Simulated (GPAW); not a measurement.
# ZrSe2 (P-3m1) in GPAW: notebook

The runs below take ZrSe2 through single point, relaxation of cell and atoms, with PBE.

All numbers are computed with GPAW 26.7.0; they aren't measurements. Logs are shortened: lines on timing, memory, paths and dates and some standing lists are left out, and cuts for length are marked. The log counts tension as positive stress, the text compression.

## Step 1: Starting point

The structure is trigonal, space group P-3m1 (No. 164). The conventional cell has a = 3.798 Å, b = 3.798 Å, c = 6.192 Å, α = 90.00°, β = 90.00°, γ = 120.00°. Zr (site symmetry -3m) has 6 Se at 2.68 Å as nearest neighbours. Se (site symmetry 3m) has 3 Zr at 2.68 Å as nearest neighbours.

## Step 2: Single point, PBE

run.py

```python
from ase import Atoms
from ase.dft.bandgap import bandgap
from ase.io import write
from ase.units import Bohr, GPa
from gpaw import GPAW, PW
from gpaw.elf import elf_from_dft_calculation

atoms = Atoms(['Zr', 'Se', 'Se'],
              cell=[[3.798, 0.0, 0.0],
                    [-1.899, 3.2891644836, 0.0],
                    [0.0, 0.0, 6.192]],
              scaled_positions=[[0.0, 0.0, 0.0],
                                [0.6666666667, 0.3333333333, 0.75],
                                [0.3333333333, 0.6666666667, 0.25]],
              pbc=True)

calc = GPAW(mode=PW(600),
            xc='PBE',
            kpts={'size': (8, 8, 5), 'gamma': True},
            occupations={'name': 'methfessel-paxton', 'order': 0, 'width': 0.011},
            nbands=24,
            convergence={'density': 1e-05, 'energy': 1e-05},
            maxiter=150,
            txt='gpaw.txt')
atoms.calc = calc
energy = atoms.get_potential_energy()
forces = atoms.get_forces()
stress = atoms.get_stress()
calc.write('gs.gpw')
write('result.traj', atoms)
print(f'Energy: {energy:.6f} eV')
print('Forces (eV/A):')
print(forces.round(4))
print('Stress (GPa):', (stress / GPa).round(3))
print('Fermi level:', round(calc.get_fermi_level(), 4), 'eV')
print(f'Gap: {bandgap(calc)[0]:.4f} eV, direct: {bandgap(calc, direct=True)[0]:.4f} eV')

# fields on the real-space grid
write('density.cube', atoms, data=calc.get_pseudo_density() * Bohr**3)
write('potential.cube', atoms, data=calc.get_electrostatic_potential())
write('elf.cube', atoms, data=elf_from_dft_calculation(calc).data)
```

Potentials or basis: GPAW PAW data sets (gpaw-data 1.2.1), pw.

Started as:

```sh
> OMP_NUM_THREADS=1 python run.py
```

gpaw.txt:

```text
__  _  _
 | _ |_)|_||  |
 |__||  | ||/\| - 26.7.0

Input parameters:
  mode=PW(ecut=600.0),
  convergence={'density': 1e-05, 'energy': 1e-05},
  kpts=MonkhorstPack(size=(8, 8, 5), gamma=True),
  maxiter=150,
  nbands=24,
  occupations=Occupations(name='methfessel-paxton', order=0, width=0.011),
  xc=XC(name='PBE')

Diagonalizing LCAO Hamiltonian
Converting LCAO to pw mode

            Se

        Se

       Zr

Atoms  # Å, Bohr magnetons
|   | symbol |         x |        y |        z |    initial magnetic moments |
|---|--------|-----------|----------|----------|-----------------------------|
| 0 |     Zr |  0.000000 | 0.000000 | 0.000000 | ( 0.0000,  0.0000,  0.0000) |
| 1 |     Se |  1.899000 | 1.096388 | 4.644000 | ( 0.0000,  0.0000,  0.0000) |
| 2 |     Se | -0.000000 | 2.192776 | 1.548000 | ( 0.0000,  0.0000,  0.0000) |

Unit cell  # Å
| periodic |         x |        y |        z |  lengths |     angles |
|----------|-----------|----------|----------|----------|------------|
|      yes |  3.798000 | 0.000000 | 0.000000 | 3.798000 |  90.000000 |
|      yes | -1.899000 | 3.289164 | 0.000000 | 3.798000 |  90.000000 |
|      yes |  0.000000 | 0.000000 | 6.192000 | 6.192000 | 120.000000 |

Number of symmetries: 12
Symmetry operations  # r_c * U_cc + t_c -> r_c
|    | kind |            matrix            |
|----|------|------------------------------|
|  0 |  σ   |  1, 1, 0,  0,-1, 0,  0, 0, 1 |
|  1 |  S6  |  1, 1, 0, -1, 0, 0,  0, 0,-1 |
|  2 |  E   |  1, 0, 0,  0, 1, 0,  0, 0, 1 |
|  3 |  C2  |  1, 0, 0, -1,-1, 0,  0, 0,-1 |
|  4 |  C2  |  0, 1, 0,  1, 0, 0,  0, 0,-1 |
|  5 |  C3  |  0, 1, 0, -1,-1, 0,  0, 0, 1 |
|  6 |  S6  |  0,-1, 0,  1, 1, 0,  0, 0,-1 |
|  7 |  σ   |  0,-1, 0, -1, 0, 0,  0, 0, 1 |
|  8 |  σ   | -1, 0, 0,  1, 1, 0,  0, 0, 1 |
|  9 |  i   | -1, 0, 0,  0,-1, 0,  0, 0,-1 |
| 10 |  C3  | -1,-1, 0,  1, 0, 0,  0, 0, 1 |
| 11 |  C2  | -1,-1, 0,  0, 1, 0,  0, 0,-1 |

BZ-sampling:
  Number of BZ points: 320
  Number of IBZ points: 40

  Monkhorst-Pack size: [8, 8, 5]
  Monkhorst-Pack shift: [0.0625, 0.0625, 0.0]

K-points  # in reciprocal-cell coordinates
|     |                                coordinates |     weight |
|-----|--------------------------------------------|------------|
|   0 | (  0.00000000,   0.00000000,   0.00000000) | 0.00312500 |
|   1 | (  0.00000000,   0.00000000,   0.20000000) | 0.00625000 |
|   2 | (  0.00000000,   0.00000000,   0.40000000) | 0.00625000 |
|   3 | (  0.12500000,   0.00000000,  -0.40000000) | 0.01875000 |
|   4 | (  0.12500000,   0.00000000,  -0.20000000) | 0.01875000 |
|   5 | (  0.12500000,   0.00000000,   0.00000000) | 0.01875000 |
|   6 | (  0.12500000,   0.00000000,   0.20000000) | 0.01875000 |
|   7 | (  0.12500000,   0.00000000,   0.40000000) | 0.01875000 |
|   8 | (  0.25000000,  -0.12500000,   0.00000000) | 0.01875000 |
|   9 | (  0.25000000,  -0.12500000,   0.20000000) | 0.03750000 |
| ... |                                            |            |
|  39 | (  0.50000000,   0.50000000,   0.40000000) | 0.01875000 |

Plane wave coefficients: 2611
Cutoff: 600.0 eV

Spin-components: 1 (collinear spins)
Bands:           24
Projectors:      16
Spin-degeneracy: 2
Datatype:        complex128

Parallelization:
  kpt:    1
  domain: 1
  band:   1

Density:
  Valence electrons: 24.0
  Components: 1
  Grid points: [24 24 35]
  Charge: 0.0  # |e|

Potential:
  Grid points: [24 24 35]

species:
  Zr:
    name:    Zirconium
    Z:       40.0
    valence: 12
    core:    28
    charge:  0.0  # [|e|]
    compensation charges:
      type: gauss
      rc: 0.40  # [Å]
      lmax: 2
    cutoffs:
      filter: 2.39  # [Å]
      core: 1.59  # [Å]
    projectors
    | kind |    occ | energy [eV] | rcut [Å] |
    |------|--------|-------------|----------|
    |   4s |  2.000 |     -54.478 |    1.323 |
    |   5s |  2.000 |      -4.438 |    1.323 |
    |   4p |  6.000 |     -32.467 |    1.334 |
    |   5p |  0.000 |      -1.470 |    1.334 |
    |   4d |  2.000 |      -3.600 |    1.244 |
    |    d |        |      23.611 |    1.244 |

    Using partial waves for Zr as LCAO basis

  Se:
    name:    Selenium
    Z:       34.0
    valence: 6
    core:    28
    charge:  0.0  # [|e|]
    compensation charges:
      type: gauss
      rc: 0.27  # [Å]
      lmax: 2
    cutoffs:
      filter: 1.77  # [Å]
      core: 2.67  # [Å]
    projectors
    | kind |    occ | energy [eV] | rcut [Å] |
    |------|--------|-------------|----------|
    |   4s |  2.000 |     -17.277 |    0.847 |
    |   4p |  4.000 |      -6.512 |    1.005 |
    |    s |        |       9.935 |    0.847 |
    |    p |        |      20.699 |    1.005 |
    |    d |        |       0.000 |    0.847 |

    Using partial waves for Se as LCAO basis

Reference energy: -230100.635496  # eV

eigensolver:
  PPCG
  Converge bands: occupied
  niter=2

density mixing:
  MSR1-Mixer
  Pratt-step length: 0.05
  Maximum mixing coefficient: 0.75
  Old densities: 10
  SVD Regularization: 0.005
  Good broyden scale: 1.0
  Trust region scale: 1.0
  Backstep threshold: 4.0
  History deletion threshold: 6.0
  Fourier metric: weight=20.0, sigma=0.015

occupation numbers:
  Methfessel-Paxton:
    width: 0.0110  # eV
    order: 0

poisson solver:
  ecut: 4800.0  # eV

xc functional:
  name: PBE with 2 nearest neighbor stencil

convergence criteria:
- Maximum integral of absolute [dens]ity change: 1e-05 electrons / valence electron
- Maximum [total energy] change in last 3 cyles: 1e-05 eV / valence electron
- Maximum integral of absolute [eigenst]ate change: 4e-08 eV^2 / valence electron
maximum number of iterations: 150

SCF iterations
|iter     | |      energy | eigst |  dens |
|---------|-|-------------|-------|-------|
|iter:   1| |  -18.863790 | +0.06 |       |
|iter:   2| |  -18.764515 | -1.91 | -1.10 |
|iter:   3| |  -18.460198 | -1.53 | -1.14 |
|iter:   4| |  -18.463614 | -2.39 | -1.62 |
|iter:   5| |  -18.460115 | -3.05 | -1.91 |
|iter:   6| |  -18.458195 | -3.52 | -2.11 |
|iter:   7| |  -18.458210 | -5.37 | -3.27 |
|iter:   8| |  -18.458212c| -6.49 | -3.69 |
|iter:   9| |  -18.458212c| -7.55c| -4.46 |
|iter:  10| |  -18.458212c| -8.57c| -5.44c|

Converged in 10 steps
Energy contributions relative to reference atoms: (reference = -230100.635496)

Energy contributions:
  Kinetic:          24.266876
  Coulomb:         -26.465815
  Zero:              0.280494
  External:          0.000000
  Xc:              -16.539768
  Entropy:          -0.000000
  Spinorbit:         0.000000
  ----------------------------
  Free energy:     -18.458212
  Extrapolated:    -18.458212

dipole moment: (-6.929340, -12.001969, -22.594247)  # |e|*Ang

Fermi level: 5.874
Eigenvalues  # (at kpt = [0.000, 0.000, 0.000])
| band index |      eig [eV] | occ [0-2] |
|------------|---------------|-----------|
|          0 |       -43.854 |     2.000 |
|        ... |               |           |
|          4 |        -7.580 |     2.000 |
|          5 |        -6.324 |     2.000 |
|          6 |         0.951 |     2.000 |
|          7 |         2.896 |     2.000 |
|          8 |         2.896 |     2.000 |
|          9 |         5.563 |     2.000 |
[... 8 lines left out ...]
|         18 |        10.687 |     0.000 |
|         19 |        14.587 |     0.000 |
|        ... |               |           |
|         23 |        18.568 |     0.000 |

Gap: 0.412 eV
Transition (v -> c):
  (s=0, k=0, n=11, [0.00, 0.00, 0.00]) -> (s=0, k=39, n=12, [0.50, 0.50, 0.40])
Direct/indirect transitions are different
Direct gap: 1.052 eV
Transition at: (s=0, k=0, n=11, [0.00, 0.00, 0.00])

Forces  # eV/Ang
|        x |        y |        z |
|----------|----------|----------|
|  0.00000 |  0.00000 |  0.00000 |  # Zr   0
|  0.00000 |  0.00000 | -0.25855 |  # Se   1
| -0.00000 | -0.00000 |  0.25855 |  # Se   2

Stress tensor  # eV/Ang^3
|         x |         y |         z |
|-----------|-----------|-----------|
| -0.007016 |  0.000000 |  0.000000 |
|  0.000000 | -0.007016 | -0.000000 |
|  0.000000 | -0.000000 | -0.017866 |

# Writing to gs.gpw (mode='')
```

It took 48 s on 1 thread of Arm Neoverse V1, shared host; peak memory 0.21 GiB.

Results:

* Free energy: -18.4582 eV
* Pressure: 1.7 GPa
* Largest force: 0.259 eV/Å
* Band gap on the k mesh: 0.41 eV, indirect (least direct gap 1.05 eV)

Forces on the atoms (eV/Å):
```
Zr   0.000  0.000  0.000
Se   0.000  0.000 -0.259
Se   0.000  0.000  0.259
```

Levels at points of the mesh, in eV from the valence-band top:
```
           k point  band 10  band 11  band 12  band 13  band 14  band 15
(0.00, 0.00, 0.00)    -0.06    -0.06     0.00     1.05     1.05     1.59
(0.50, 0.50, 0.00)    -2.50    -2.13    -1.36     0.58     2.51     2.85
```

Caveat: an odd mesh through Γ misses points on the zone boundary, where band edges often lie; this functional lacks dispersion, which binds the layers, so the pressure and a relaxed spacing across them are unreliable.

## Step 3: Relaxation of cell and atoms, PBE

run.py

```python
from ase import Atoms
from ase.filters import FrechetCellFilter
from ase.io import write
from ase.optimize import LBFGS
from gpaw import GPAW, PW

atoms = Atoms(['Zr', 'Se', 'Se'],
              cell=[[3.798, 0.0, 0.0],
                    [-1.899, 3.2891644836, 0.0],
                    [0.0, 0.0, 6.192]],
              scaled_positions=[[0.0, 0.0, 0.0],
                                [0.6666666667, 0.3333333333, 0.75],
                                [0.3333333333, 0.6666666667, 0.25]],
              pbc=True)

calc = GPAW(mode=PW(600),
            xc='PBE',
            kpts={'size': (8, 8, 5), 'gamma': True},
            occupations={'name': 'fermi-dirac', 'width': 0.05},
            nbands=24,
            convergence={'density': 1e-05, 'forces': 0.0001},
            maxiter=150,
            txt='gpaw.txt')
atoms.calc = calc
opt = LBFGS(FrechetCellFilter(atoms), trajectory='relax.traj', logfile='-')
done = opt.run(fmax=0.01, steps=100)
calc.write('gs.gpw')
write('result.traj', atoms)
print('Converged:', done)
print('Cell:', atoms.cell.cellpar().round(4))
print('Volume:', round(atoms.get_volume(), 4))
print(atoms.get_scaled_positions().round(5))
```

Potentials or basis: GPAW PAW data sets (gpaw-data 1.2.1), pw.

Started as:

```sh
> OMP_NUM_THREADS=1 python run.py
```

gpaw.txt:

```text
__  _  _
 | _ |_)|_||  |
 |__||  | ||/\| - 26.7.0

Input parameters:
  mode=PW(ecut=600.0),
  convergence={'density': 1e-05, 'forces': 0.0001},
  kpts=MonkhorstPack(size=(8, 8, 5), gamma=True),
  maxiter=150,
  nbands=24,
  occupations=Occupations(name='fermi-dirac', width=0.05),
  xc=XC(name='PBE')

Diagonalizing LCAO Hamiltonian
Converting LCAO to pw mode

            Se

        Se

       Zr

Atoms  # Å, Bohr magnetons
|   | symbol |         x |        y |        z |    initial magnetic moments |
|---|--------|-----------|----------|----------|-----------------------------|
| 0 |     Zr |  0.000000 | 0.000000 | 0.000000 | ( 0.0000,  0.0000,  0.0000) |
| 1 |     Se |  1.899000 | 1.096388 | 4.644000 | ( 0.0000,  0.0000,  0.0000) |
| 2 |     Se | -0.000000 | 2.192776 | 1.548000 | ( 0.0000,  0.0000,  0.0000) |
[... 1236 lines left out ...]
        Se

       Zr

Atoms  # Å, Bohr magnetons
|   | symbol |         x |        y |         z |    initial magnetic moments |
|---|--------|-----------|----------|-----------|-----------------------------|
| 0 |     Zr | -0.000000 | 0.000000 | -0.000000 | ( 0.0000,  0.0000,  0.0000) |
| 1 |     Se |  1.891406 | 1.092004 |  4.805014 | ( 0.0000,  0.0000,  0.0000) |
| 2 |     Se | -0.000000 | 2.184007 |  1.598326 | ( 0.0000,  0.0000,  0.0000) |

Unit cell  # Å
| periodic |         x |        y |         z |  lengths |     angles |
|----------|-----------|----------|-----------|----------|------------|
|      yes |  3.782812 | 0.000000 | -0.000000 | 3.782812 |  90.000000 |
|      yes | -1.891406 | 3.276011 | -0.000000 | 3.782812 |  90.000000 |
|      yes | -0.000000 | 0.000000 |  6.403340 | 6.403340 | 120.000000 |

Number of symmetries: 12
Symmetry operations  # r_c * U_cc + t_c -> r_c
|    | kind |            matrix            |
|----|------|------------------------------|
|  0 |  σ   |  1, 1, 0,  0,-1, 0,  0, 0, 1 |
|  1 |  S6  |  1, 1, 0, -1, 0, 0,  0, 0,-1 |
|  2 |  E   |  1, 0, 0,  0, 1, 0,  0, 0, 1 |
|  3 |  C2  |  1, 0, 0, -1,-1, 0,  0, 0,-1 |
|  4 |  C2  |  0, 1, 0,  1, 0, 0,  0, 0,-1 |
|  5 |  C3  |  0, 1, 0, -1,-1, 0,  0, 0, 1 |
|  6 |  S6  |  0,-1, 0,  1, 1, 0,  0, 0,-1 |
|  7 |  σ   |  0,-1, 0, -1, 0, 0,  0, 0, 1 |
|  8 |  σ   | -1, 0, 0,  1, 1, 0,  0, 0, 1 |
|  9 |  i   | -1, 0, 0,  0,-1, 0,  0, 0,-1 |
| 10 |  C3  | -1,-1, 0,  1, 0, 0,  0, 0, 1 |
| 11 |  C2  | -1,-1, 0,  0, 1, 0,  0, 0,-1 |
[... 384 lines left out ...]
SCF iterations
|iter     | |      energy | eigst |  dens |force |
|---------|-|-------------|-------|-------|------|
|iter:   1| |  -18.624969 | -1.11 |       |      |
|iter:   2| |  -18.565462 | -2.89 | -1.51 |      |
|iter:   3| |  -18.483230 | -2.56 | -1.64 |      |
|iter:   4| |  -18.479310 | -3.82 | -2.21 |      |
|iter:   5| |  -18.478632c| -4.28 | -2.57 |      |
|iter:   6| |  -18.478605c| -5.52 | -3.00 |      |
|iter:   7| |  -18.478605c| -6.73 | -3.69 |      |
|iter:   8| |  -18.478606c| -7.58c| -4.07 |      |
|iter:   9| |  -18.478606c| -8.55c| -5.09c|      |
|iter:  10| |  -18.478606c| -8.95c| -5.73c|-3.90 |
|iter:  11| |  -18.478606c| -9.53c| -6.46c|-6.31c|

Converged in 11 steps
Energy contributions relative to reference atoms: (reference = -230100.635496)

Energy contributions:
  Kinetic:          21.433854
  Coulomb:         -24.170802
  Zero:              0.283680
  External:          0.000000
  Xc:              -16.024924
  Entropy:          -0.000826
  Spinorbit:         0.000000
  ----------------------------
  Free energy:     -18.479019
  Extrapolated:    -18.478606
[... 35 lines left out ...]
Stress tensor  # eV/Ang^3
|         x |         y |         z |
|-----------|-----------|-----------|
| -0.003158 |  0.000000 |  0.000000 |
|  0.000000 | -0.003158 | -0.000000 |
|  0.000000 | -0.000000 |  0.000007 |

Forces  # eV/Ang
|       x |        y |        z |
|---------|----------|----------|
| 0.00000 |  0.00000 |  0.00000 |  # Zr   0
| 0.00000 | -0.00000 |  0.08660 |  # Se   1
| 0.00000 |  0.00000 | -0.08660 |  # Se   2

Interpolating wave functions to new cell

            Se

        Se

       Zr
[... 978 lines left out ...]
Stress tensor  # eV/Ang^3
|         x |         y |         z |
|-----------|-----------|-----------|
| -0.003493 |  0.000000 |  0.000000 |
|  0.000000 | -0.003493 |  0.000000 |
|  0.000000 |  0.000000 | -0.003724 |

Forces  # eV/Ang
|        x |       y |        z |
|----------|---------|----------|
| -0.00000 | 0.00000 |  0.00000 |  # Zr   0
|  0.00000 | 0.00000 | -0.07737 |  # Se   1
| -0.00000 | 0.00000 |  0.07737 |  # Se   2

Interpolating wave functions to new cell

            Se

        Se

       Zr
[... 486 lines left out ...]
Forces  # eV/Ang
|        x |        y |        z |
|----------|----------|----------|
| -0.00000 |  0.00000 |  0.00000 |  # Zr   0
| -0.00000 |  0.00000 | -0.00546 |  # Se   1
| -0.00000 | -0.00000 |  0.00546 |  # Se   2

# Writing to gs.gpw (mode='')
```

stdout:

```text
Step          Energy          fmax
LBFGS:    0      -18.458277        0.460549
LBFGS:    1      -18.463445        0.370793
LBFGS:    2      -18.470093        0.122648
LBFGS:    3      -18.470568        0.106900
LBFGS:    4      -18.475510        0.153905
LBFGS:    5      -18.477664        0.143828
LBFGS:    6      -18.479019        0.090090
LBFGS:    7      -18.479710        0.112210
LBFGS:    8      -18.481392        0.144238
LBFGS:    9      -18.483965        0.146252
LBFGS:   10      -18.487048        0.102663
LBFGS:   11      -18.488869        0.047338
LBFGS:   12      -18.489255        0.007965
Converged: True
Cell: [  3.7971   3.7971   6.7911  90.      90.     120.    ]
Volume: 84.7975
[[0.      0.      0.     ]
 [0.66667 0.33333 0.76732]
 [0.33333 0.66667 0.23268]]
```

Wall time 10 min (1 thread of Arm Neoverse V1, shared host); peak memory 0.37 GiB.

Results:

* Free energy: -18.4893 eV
* Relaxed volume: 28.27 Å³/atom
* Relaxed cell: a = 3.797 Å, b = 3.797 Å, c = 6.791 Å, α = 90.00°, β = 90.00°, γ = 120.00°
* Space group after relaxing (to 0.05 Å): P-3m1 (No. 164)
* Energy gained by relaxing: 10.3 meV/atom
* Ionic steps: 13
* Pressure after relaxing: 0.0 GPa
* Largest force after relaxing: 0.005 eV/Å
* Band gap on the k mesh: 0.43 eV, indirect (least direct gap 1.11 eV)

Forces in eV/Å, atoms in the order of the input:
```
Zr   0.000  0.000  0.000
Se   0.000  0.000 -0.005
Se   0.000  0.000  0.005
```

Step by step:
```
step  energy change (eV)  largest force (eV/Å)  pressure (GPa)  volume (Å³)
   1              0.0000                0.2592            1.70        77.35
   2             -0.0052                0.1739            1.23        77.66
   3             -0.0118                0.0554           -0.02        78.51
   4             -0.0123                0.0674           -0.07        78.57
   5             -0.0171                0.1501           -0.26        79.16
   6             -0.0192                0.1391           -0.04        79.35
   7             -0.0205                0.0866            0.34        79.45
   8             -0.0212                0.0523            0.51        79.56
   9             -0.0229                0.0082            0.73        80.02
  10             -0.0256                0.0628            0.80        81.04
  11             -0.0287                0.0774            0.57        82.71
  12             -0.0306                0.0381            0.19        84.19
  13             -0.0310                0.0055            0.01        84.80
```

Final structure:
```yaml
crystal:
  lattice:
    - [3.79712, 0.00000, 0.00000]
    - [-1.89856, 3.28840, 0.00000]
    - [0.00000, 0.00000, 6.79115]
  atoms:
    - { symbol: Zr, position: [0.00000, 0.00000, 0.00000] }
    - { symbol: Se, position: [0.66667, 0.33333, 0.76732] }
    - { symbol: Se, position: [0.33333, 0.66667, 0.23268] }
```

Caveat: the real-space grid changes only in steps as the cell moves; an odd mesh through Γ misses points on the zone boundary, where band edges often lie; this functional lacks dispersion, which binds the layers, so the pressure and a relaxed spacing across them are unreliable.

(Continued in part 2 of 2.)
